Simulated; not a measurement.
# Zone-centre modes in Ga₂AsP

Computed with an electronic-structure code, DFT r2SCAN, scalar-relativistic, plane waves, PAW. The runs took a 500 eV cutoff, a Γ-centred 12×12×12 mesh and Gaussian smearing (0.05 eV). No spin polarisation.

Reference structure (as given, not relaxed at this level, and it needn't be the usual structure):

```
Ga P As
1.0
     1.96511    1.13456    6.41726
    -1.96511    1.13456    6.41726
     0.00000   -2.26911    6.41726
Ga P As
2 1 1
Direct
  0.99756 0.99756 0.99756
  0.50249 0.50249 0.50249
  0.62502 0.62502 0.62502
  0.12493 0.12493 0.12493
```

Harmonic modes by finite displacements of 0.02 Å, without the LO–TO term.

Task: At this geometry, is the structure stable against these modes?

Result: Yes: no mode is imaginary beyond 10 cm⁻¹, and only the three translations lie near zero.

Task: List the wavenumbers in cm⁻¹.

Result: 0, 0, 0, 74, 74, 226, 254, 273, 273, 342, 342, 357.

Cost: 1 run of about 18 core-minutes, on Intel Xeon Platinum 8488C (Sapphire Rapids) (shared hosts).